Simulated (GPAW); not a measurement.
The system is BeSe.

```
Se Be
1.0
     0.00000    2.53500    2.53500
     2.53500    0.00000    2.53500
     2.53500    2.53500    0.00000
Se Be
1 1
Direct
  0.75000 0.75000 0.75000
  0.00000 0.00000 0.00000
```

Base run:

* Program: GPAW 26.7.0
* Functional: HSE06
* Potentials or basis: GPAW PAW data sets (gpaw-data 1.2.1)
* Cutoff: 600 eV
* Basis: pw
* k mesh: 6 × 6 × 6
* Occupations: fermi-dirac, width 0.05 eV
* Spin: no spin polarisation

Its results: band gap on the k mesh 3.37 eV, indirect (least direct gap 5.77 eV).

Task: The run is repeated on the same cell with these changes: functional from HSE06 to PBE0. What comes out?

Result: Band gap on the k mesh 4.06 eV, indirect (least direct gap 6.47 eV).

A k mesh can miss the band edges.

Of two timed runs behind this (inputs of 2 atoms), the shorter needed 23 min of wall time and the longer 26 min, on 8 MPI ranks of Intel Xeon at 2.5 GHz (Skylake/Cascade Lake) or Intel Xeon at 2.7 GHz. The hosts were shared, so the times are rough.
